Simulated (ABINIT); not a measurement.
# KI (Fm-3m) in ABINIT: a series of runs, part 2 of 2

ABINIT 10.8.3 (patched build). The steps go on from the part before.

## 6. Equation of state, LDA

File run.abi:

```
# Datasets: one volume each
ndtset 7
scalecart1 3*0.9795861087
scalecart2 3*0.9864848297
scalecart3 3*0.9932883884
scalecart4 3*1.0000000000
scalecart5 3*1.0066227096
scalecart6 3*1.0131594038
scalecart7 3*1.0196128224

# Pseudopotentials
pp_dirpath "./"
pseudos "I.LDA_PW-JTH.xml, K.LDA_PW-JTH.xml"

# Structure
acell 3*1.0
rprim
     0.0000000000     6.6759772099     6.6759772099
     6.6759772099     0.0000000000     6.6759772099
     6.6759772099     6.6759772099     0.0000000000
ntypat 2
znucl 53 19
natom 2
typat 1 2
xred
     0.5000000000     0.5000000000     0.5000000000
     0.0000000000     0.0000000000     0.0000000000

# Plane-wave basis
ecut 16.0
pawecutdg 32.0

# k points
kptopt 1
ngkpt 7 7 7
nshiftk 1
shiftk 0.0 0.0 0.0

# Exchange and correlation
ixc 7

# Bands and occupations
nband 12
occopt 3
tsmear 0.00183747

# SCF cycle
nstep 100
tolvrs 1.0e-9

# Output
iomode 3
prtwf 0
prtden 0
prteig 0
prtebands 0
enunit 1
```

Potentials or basis: JTH PAW LDA v2.0.

Run with:

```
$ mpirun --bind-to none -np 4 abinit run.abi > log 2>&1
```

run.abo:

```text
.Version 10.8.3 of ABINIT
 DATASET    1 : space group Fm -3 m (#225); Bravais cF (face-center cubic)
================================================================================
 Values of the parameters that define the memory need for DATASET  1.
     intxc =       0    ionmov =       0      iscf =      17    lmnmax =      13
     lnmax =       5     mgfft =      36  mpssoang =       3    mqgrid =    3001
     natom =       2  nloc_mem =       2    nspden =       1   nspinor =       1
    nsppol =       1      nsym =      48    n1xccc =       1    ntypat =       2
    occopt =       3   xclevel =       1
       mpw =        1729          nfft =       46656          nkpt =          20
Pmy_natom=         1
 PAW method is used; the additional fine FFT grid is defined by:
   mgfftf=        48    nfftf =    110592
================================================================================
================================================================================
[... 77 lines left out ...]
================================================================================
 Values of the parameters that define the memory need for DATASET  7.
     intxc =       0    ionmov =       0      iscf =      17    lmnmax =      13
     lnmax =       5     mgfft =      36  mpssoang =       3    mqgrid =    3001
     natom =       2  nloc_mem =       2    nspden =       1   nspinor =       1
    nsppol =       1      nsym =      48    n1xccc =       1    ntypat =       2
    occopt =       3   xclevel =       1
       mpw =        1948          nfft =       46656          nkpt =          20
Pmy_natom=         1
 PAW method is used; the additional fine FFT grid is defined by:
   mgfftf=        50    nfftf =    125000
================================================================================
================================================================================

--------------------------------------------------------------------------------
------------- Echo of variables that govern the present computation ------------
--------------------------------------------------------------------------------
 -outvars: echo values of preprocessed input variables --------
            acell      1.0000000000E+00  1.0000000000E+00  1.0000000000E+00 Bohr
              amu      1.26904470E+02  3.90983000E+01
             ecut      1.60000000E+01 Hartree
           enunit           1
              ixc           7
           jdtset        1    2    3    4    5    6    7
         kptrlatt        7    0    0      0    7    0      0    0    7
          kptrlen1     6.47396730E+01
          kptrlen2     6.51956012E+01
          kptrlen3     6.56452402E+01
          kptrlen4     6.60888026E+01
          kptrlen5     6.65264895E+01
          kptrlen6     6.69584918E+01
          kptrlen7     6.73849905E+01
            natom           2
            nband          12
           ndtset           7
            ngfft          36      36      36
          ngfftdg1         48      48      48
          ngfftdg2         48      48      48
          ngfftdg3         48      48      48
          ngfftdg4         50      50      50
          ngfftdg5         50      50      50
          ngfftdg6         50      50      50
          ngfftdg7         50      50      50
             nkpt          20
            nstep         100
             nsym          48
           ntypat           2
           occopt           3
        pawecutdg      3.20000000E+01 Hartree
           prtden           0
        prtebands           0
           prteig           0
            prtwf           0
[... 39 lines left out ...]
                       0.0000000000E+00  0.0000000000E+00  0.0000000000E+00
            xcart1     6.5396945368E+00  6.5396945368E+00  6.5396945368E+00
                       0.0000000000E+00  0.0000000000E+00  0.0000000000E+00
            xcart2     6.5857502410E+00  6.5857502410E+00  6.5857502410E+00
                       0.0000000000E+00  0.0000000000E+00  0.0000000000E+00
            xcart3     6.6311706438E+00  6.6311706438E+00  6.6311706438E+00
                       0.0000000000E+00  0.0000000000E+00  0.0000000000E+00
            xcart4     6.6759772099E+00  6.6759772099E+00  6.6759772099E+00
                       0.0000000000E+00  0.0000000000E+00  0.0000000000E+00
            xcart5     6.7201902683E+00  6.7201902683E+00  6.7201902683E+00
                       0.0000000000E+00  0.0000000000E+00  0.0000000000E+00
            xcart6     6.7638290898E+00  6.7638290898E+00  6.7638290898E+00
                       0.0000000000E+00  0.0000000000E+00  0.0000000000E+00
            xcart7     6.8069119653E+00  6.8069119653E+00  6.8069119653E+00
                       0.0000000000E+00  0.0000000000E+00  0.0000000000E+00
             xred      5.0000000000E-01  5.0000000000E-01  5.0000000000E-01
                       0.0000000000E+00  0.0000000000E+00  0.0000000000E+00
            znucl       53.00000   19.00000

================================================================================

 chkinp: Checking input parameters for consistency, jdtset=   1.

 chkinp: Checking input parameters for consistency, jdtset=   2.
[... 40 lines left out ...]
 getcut: wavevector=  0.0000  0.0000  0.0000  ngfft=  48  48  48
         ecut(hartree)=     32.000   => boxcut(ratio)=   2.03811

--- Pseudopotential description ------------------------------------------------
- pspini: atom type   1  psp file is ./I.LDA_PW-JTH.xml
 Pseudopotential format is: paw10
 basis_size (lnmax)=  4 (lmn_size=  8), orbitals=   0   0   1   1
 Spheres core radius: rc_sph= 2.30022271
 Shapefunction is SIN type: shapef(r)=[sin(pi*r/rshp)/(pi*r/rshp)]**2
 Radius for shape functions =  2.10879093
 Compensation charge density is not taken into account in XC energy/potential

- pspini: atom type   2  psp file is ./K.LDA_PW-JTH.xml
 Pseudopotential format is: paw10
 basis_size (lnmax)=  5 (lmn_size= 13), orbitals=   0   0   1   1   2
 Spheres core radius: rc_sph= 2.10865939
 Shapefunction is SIN type: shapef(r)=[sin(pi*r/rshp)/(pi*r/rshp)]**2
 Radius for shape functions =  2.00653367
 Compensation charge density is not taken into account in XC energy/potential

   1.51500910E+03                                ecore*ucvol(ha*bohr**3)
--------------------------------------------------------------------------------

================================================================================

--- !BeginCycle
iteration_state: {dtset: 1, }
solver: {iscf: 17, nstep: 100, nline: 4, wfoptalg: 10, }
tolerances: {tolvrs: 1.00E-09, }
...
[... 1225 lines left out ...]
-Cartesian components of stress tensor (GPa)         [Pressure= -1.7570E+00 GPa]
- sigma(1 1)=  1.75696923E+00  sigma(3 2)=  0.00000000E+00
- sigma(2 2)=  1.75696923E+00  sigma(3 1)=  0.00000000E+00
- sigma(3 3)=  1.75696923E+00  sigma(2 1)=  0.00000000E+00

== END DATASET(S) ==============================================================
================================================================================

 -outvars: echo values of variables after computation  --------
            acell      1.0000000000E+00  1.0000000000E+00  1.0000000000E+00 Bohr
           etotal1    -4.0444653489E+01
           etotal2    -4.0444359640E+01
           etotal3    -4.0443966796E+01
           etotal4    -4.0443494920E+01
           etotal5    -4.0442943737E+01
           etotal6    -4.0442329053E+01
           etotal7    -4.0441656581E+01
            fcart1    -0.0000000000E+00 -0.0000000000E+00 -0.0000000000E+00
                      -0.0000000000E+00 -0.0000000000E+00 -0.0000000000E+00
            fcart2    -0.0000000000E+00 -0.0000000000E+00 -0.0000000000E+00
                      -0.0000000000E+00 -0.0000000000E+00 -0.0000000000E+00
            fcart3    -0.0000000000E+00 -0.0000000000E+00 -0.0000000000E+00
                      -0.0000000000E+00 -0.0000000000E+00 -0.0000000000E+00
            fcart4    -0.0000000000E+00 -0.0000000000E+00 -0.0000000000E+00
                      -0.0000000000E+00 -0.0000000000E+00 -0.0000000000E+00
            fcart5    -0.0000000000E+00 -0.0000000000E+00 -0.0000000000E+00
                      -0.0000000000E+00 -0.0000000000E+00 -0.0000000000E+00
[... 38 lines left out ...]
                       0.0000000000E+00  0.0000000000E+00  0.0000000000E+00
           xangst1     3.4606573128E+00  3.4606573128E+00  3.4606573128E+00
                       0.0000000000E+00  0.0000000000E+00  0.0000000000E+00
           xangst2     3.4850289419E+00  3.4850289419E+00  3.4850289419E+00
                       0.0000000000E+00  0.0000000000E+00  0.0000000000E+00
           xangst3     3.5090643839E+00  3.5090643839E+00  3.5090643839E+00
                       0.0000000000E+00  0.0000000000E+00  0.0000000000E+00
           xangst4     3.5327749976E+00  3.5327749976E+00  3.5327749976E+00
                       0.0000000000E+00  0.0000000000E+00  0.0000000000E+00
           xangst5     3.5561715405E+00  3.5561715405E+00  3.5561715405E+00
                       0.0000000000E+00  0.0000000000E+00  0.0000000000E+00
           xangst6     3.5792642103E+00  3.5792642103E+00  3.5792642103E+00
                       0.0000000000E+00  0.0000000000E+00  0.0000000000E+00
           xangst7     3.6020626862E+00  3.6020626862E+00  3.6020626862E+00
                       0.0000000000E+00  0.0000000000E+00  0.0000000000E+00
             xred      5.0000000000E-01  5.0000000000E-01  5.0000000000E-01
                       0.0000000000E+00  0.0000000000E+00  0.0000000000E+00
 Calculation completed.
```

What came out:

- Equilibrium volume: 39.70 Å³/atom (rough: see the caveat)
- Bulk modulus: 15.4 GPa (rough)

Energy against volume, from the lowest point:
| volume (Å³/atom) | energy (meV/atom) |
| --- | --- |
| 41.445 | 0.00 |
| 42.327 | 4.00 |
| 43.209 | 9.34 |
| 44.091 | 15.76 |
| 44.973 | 23.26 |
| 45.854 | 31.63 |
| 46.736 | 40.78 |

Caveat: pressures at fixed basis lie under the slope of the energies; the minimum lies near or beyond the end of the volumes run. Spin-orbit coupling is left out, which matters for the levels of I.

## 7. Band structure, TB-mBJ

File run.abi:

```
# Datasets: ground state, then fixed potential
ndtset 2

# Pseudopotentials
pp_dirpath "./"
pseudos "I.hgh, K.hgh"

# Structure
acell 3*1.0
rprim
     0.0000000000     6.6759772099     6.6759772099
     6.6759772099     0.0000000000     6.6759772099
     6.6759772099     6.6759772099     0.0000000000
ntypat 2
znucl 53 19
natom 2
typat 1 2
xred
     0.5000000000     0.5000000000     0.5000000000
     0.0000000000     0.0000000000     0.0000000000

# Plane-wave basis
ecut 22.0

# Exchange and correlation
ixc -208012
usekden 1

# Bands and occupations
occopt 3
tsmear 0.00183747

# SCF cycle
nstep 100
diemix 0.3
optforces 0
optstress 0

# Output
iomode 3
prtwf 0
prteig 0
prtebands 0
enunit 1
prtden1 1
prtkden1 1
prtvha1 1
prtvclmb1 1
prtpot1 1
prtelf1 1

# Dataset 1
kptopt1 1
ngkpt1 7 7 7
nshiftk1 1
shiftk1 0.0 0.0 0.0
nband1 8
tolvrs1 1.0e-9

# Dataset 2: bands along G-X-W-K-G-L-U-W-L-K
iscf2 -2
getden2 1
getkden2 1
nband2 14
nbdbuf2 4
tolwfr2 1.0e-11
kptopt2 -9
ndivsm2 5
prteig2 1
prtvol2 -3
kptbounds2
     0.0000000000     0.0000000000     0.0000000000
     0.5000000000     0.0000000000     0.5000000000
     0.5000000000     0.2500000000     0.7500000000
     0.3750000000     0.3750000000     0.7500000000
     0.0000000000     0.0000000000     0.0000000000
     0.5000000000     0.5000000000     0.5000000000
     0.6250000000     0.2500000000     0.6250000000
     0.5000000000     0.2500000000     0.7500000000
     0.5000000000     0.5000000000     0.5000000000
     0.3750000000     0.3750000000     0.7500000000
```

Potentials or basis: HGH LDA.

Run with:

```
$ mpirun --bind-to none -np 4 abinit run.abi > log 2>&1
```

Results (log left out):

```
Band gap on the k mesh                                : 5.91 eV, direct
Band gap along the path                               : 5.91 eV, direct
Valence electrons inside the program's atomic spheres : I 2.98; K 0.01
```

Levels at the corners of the path, in eV from the valence-band top:
```
point  band 2  band 3  band 4  band 5  band 6  band 7
    Γ    0.00    0.00    0.00    5.91    8.71    8.71
    X   -0.79   -0.30   -0.30    7.08    7.45   10.41
    W   -0.56   -0.56   -0.42    8.28    8.46    8.46
    K   -0.67   -0.56   -0.29    7.58    8.28    9.46
    Γ    0.00    0.00    0.00    5.91    8.71    8.71
    L   -0.97   -0.21   -0.21    7.19    9.35    9.35
    U   -0.67   -0.56   -0.29    7.58    8.28    9.46
    W   -0.56   -0.56   -0.42    8.28    8.46    8.46
    L   -0.97   -0.21   -0.21    7.19    9.35    9.35
    K   -0.67   -0.56   -0.29    7.58    8.28    9.46
```

Caveat: the constant c of TB-mBJ comes from the pseudo density here, which moves gaps by up to 0.3 eV between sets of potentials; the potentials were made for another functional, which shifts forces and pressure; spin-orbit coupling is left out, which moves the levels of the heavy elements; HGH potentials are hard and often keep d shells in the core, so these values are rough.

## 8. For comparison

An earlier run on the cell as given: functional PBEsol; potentials or basis PseudoDojo NC SR PBEsol v0.4.1 standard; cutoff 1007 eV; k mesh 7 × 7 × 7; occupations fermi-dirac, width 0.05 eV; no spin polarisation.

- Pressure: -0.3 GPa
- Band gap on the k mesh: 3.82 eV, direct
- Valence electrons inside the program's atomic spheres: I 2.86; K 6.91

## 9. The runs side by side

| task | level | potentials or basis | cutoff (eV) | fine-grid cutoff | gap on the mesh (eV) | pressure (GPa) |
| --- | --- | --- | --- | --- | --- | --- |
| band structure | PBEsol | PseudoDojo NC SR PBEsol v0.4.1 standard | 1007 | - | 3.82 | -0.3 |
| band structure | LDA | JTH PAW LDA v2.0 | 435 | 870.764 eV | 3.60 | -1.3 |
| band structure | r2SCAN | JTH PAW PBE v2.0 | 517 | 1034.03 eV | 4.61 | 0.2 |
| band structure | PBE | JTH PAW PBE v2.0 | 435 | 870.764 eV | 3.96 | 0.6 |
| equation of state | LDA | JTH PAW LDA v2.0 | 435 | 870.764 eV | - | - |
| single point | PBEsol | PseudoDojo NC SR PBEsol v0.4.1 standard | 1007 | - | 3.82 | -0.3 |

Alike in all rows: no spin polarisation; cell as given; k mesh 7 × 7 × 7; smearing fermi-dirac 0.05 eV.

Caveats: spin-orbit coupling is left out, which moves the levels of the heavy elements (some runs); the PAW data sets were made with another functional, which shifts forces and pressure a little (some runs); pressures at fixed basis lie under the slope of the energies (some runs); the minimum lies near or beyond the end of the volumes run (some runs); an odd mesh through Γ misses points on the zone boundary, where band edges often lie (some runs).

Total energies depend on the potentials used, so only differences within one code and one set of settings carry meaning.

## 10. How close it comes

Step 2. A measured gap of KI is 6.32 eV (a printed reference work, monograph); the calculated 3.82 eV misses it by -2.50 eV. Spin-orbit coupling on I is left out. The value is that of PBEsol, without temperature or zero-point motion. Semilocal functionals fall short of measured gaps as a rule.

Step 3. Measured gap of KI: 6.32 eV (a printed reference work, monograph). This calculation gives 3.60 eV (-2.72 eV). Spin-orbit coupling on I is left out. The value is that of LDA, without temperature or zero-point motion. Semilocal functionals fall short of measured gaps as a rule.

Step 4. Measured gap of KI: 6.32 eV (a printed reference work, monograph). This calculation gives 4.61 eV (-1.71 eV). Spin-orbit coupling on I is left out. The value is that of r2SCAN, without temperature or zero-point motion.

Step 5. Measured gap of KI: 6.32 eV (a printed reference work, monograph). This calculation gives 3.96 eV (-2.36 eV). Spin-orbit coupling on I is left out. The value is that of PBE, without temperature or zero-point motion. Semilocal functionals fall short of measured gaps as a rule.
